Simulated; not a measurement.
**Band structure of Au**

```
CELL_PARAMETERS angstrom
0.00000 2.04550 2.04550
2.04550 0.00000 2.04550
2.04550 2.04550 0.00000
ATOMIC_POSITIONS crystal
Au 0.00000 0.00000 0.00000
```

The geometry is COD entry 9013036, unchecked; take it as a test cell. It was measured hot, at 574 K.

Spin–orbit coupling is left out, though it moves levels of the heavy atoms by tenths of an eV or more.

The calculation used an electronic-structure code, DFT, r2SCAN, all-electron LAPW, scalar-relativistic.

Sampling and basis: a Γ-centred 14×14×14 k mesh, Fermi–Dirac smearing of 0.08 eV, basis error target 0.25 meV/atom, no spin polarisation.

Points in fractions of the reciprocal vectors of this cell: Γ (0, 0, 0), X (0.5, 0, 0.5), U (0.625, 0.25, 0.625), K (0.375, 0.375, 0.75), L (0.5, 0.5, 0.5), W (0.5, 0.25, 0.75). The path joins them by straight lines in the order Γ–X–U–K–Γ–L–W–X; legs that retrace an earlier one aren't tabulated. Energies are in eV from the Fermi level.

(1) Metal or insulator at this level of theory?

(2) Tabulate bands 17 to 24, counted from the lowest band of the run, along the path.

Answers

(1) No gap opens: metallic or semimetallic.

(2) 
```tsv
k (1/Å)	point	band 17	band 18	band 19	band 20	band 21	band 22	band 23	band 24
0.00	Γ	-10.00	-4.90	-4.90	-4.90	-3.38	-3.38	15.19	19.28
0.31		-9.52	-5.13	-4.68	-4.68	-3.62	-3.27	15.75	18.14
0.61		-8.23	-5.71	-4.12	-4.07	-4.07	-2.99	16.92	16.92
0.92		-7.07	-6.35	-3.70	-3.15	-3.15	-2.63	13.93	13.93
1.23		-7.11	-6.82	-2.32	-2.22	-2.22	-1.13	9.23	11.49
1.54	X	-7.27	-6.99	-2.19	-1.79	-1.79	1.24	6.04	10.53
1.64		-7.23	-6.96	-2.24	-1.99	-1.81	1.49	5.97	10.28
1.75		-7.13	-6.85	-2.44	-2.37	-1.87	2.13	5.77	9.67
1.86		-6.99	-6.64	-2.97	-2.57	-1.96	2.96	5.40	8.94
1.97		-6.84	-6.35	-3.49	-2.81	-2.09	3.91	4.84	8.29
2.08	U	-6.67	-6.02	-3.98	-3.07	-2.25	4.10	4.94	7.82
2.27		-6.47	-5.83	-4.42	-3.29	-2.21	3.82	5.26	8.08
2.46		-6.09	-5.70	-4.99	-3.48	-2.11	3.80	5.19	8.88
2.64		-6.09	-5.70	-4.99	-3.48	-2.11	3.80	5.19	8.88
2.83		-6.47	-5.83	-4.42	-3.29	-2.21	3.82	5.26	8.08
3.02	K	-6.67	-6.02	-3.98	-3.07	-2.25	4.10	4.94	7.82
3.35		-6.17	-5.24	-5.05	-3.74	-2.88	1.39	7.77	8.32
3.67		-6.53	-5.50	-4.92	-4.02	-3.60	-1.04	9.95	11.90
4.00		-8.07	-5.41	-4.56	-4.27	-3.88	-2.70	13.52	15.13
4.32		-9.46	-5.08	-4.73	-4.69	-3.55	-3.32	15.72	17.03
4.65	Γ	-10.00	-4.90	-4.90	-4.90	-3.38	-3.38	15.19	19.28
4.91		-9.64	-5.00	-4.78	-4.78	-3.42	-3.42	15.55	17.40
5.18		-8.69	-5.12	-4.61	-4.61	-3.37	-3.37	13.68	16.42
5.45		-7.77	-4.69	-4.69	-4.51	-2.93	-2.93	9.66	15.91
5.71		-7.52	-4.87	-4.87	-2.55	-2.38	-2.38	5.65	15.04
5.98	L	-7.52	-4.94	-4.94	-2.13	-2.13	-0.74	3.21	14.70
6.20		-7.33	-5.06	-4.79	-2.95	-2.16	0.30	3.19	14.87
6.41		-6.81	-5.37	-4.35	-3.97	-2.24	1.97	3.18	14.18
6.63		-6.16	-5.74	-4.73	-3.76	-2.26	3.36	3.79	11.24
6.85		-6.04	-5.59	-5.19	-3.49	-2.01	4.03	5.59	8.41
7.06	W	-6.15	-5.34	-5.34	-3.51	-1.79	4.98	6.64	6.64
7.22		-6.30	-5.93	-4.64	-3.33	-1.79	5.06	5.33	7.88
7.37		-6.63	-6.39	-3.85	-2.94	-1.79	4.02	5.30	8.96
7.53		-6.96	-6.72	-2.99	-2.56	-1.79	2.77	5.62	9.80
7.68		-7.19	-6.93	-2.29	-2.19	-1.79	1.72	5.92	10.34
7.83	X	-7.27	-6.99	-2.19	-1.79	-1.79	1.24	6.04	10.53
```

Timing: the run behind this took 24 s on one thread of Arm Neoverse V1. Launch command: `dft run input.yaml --threads 1 --pin off --max-ram 2048MiB --backend cpu --events-out ev --progress --plain --runs-dir out`. The host was shared with other jobs. The program was a development build.
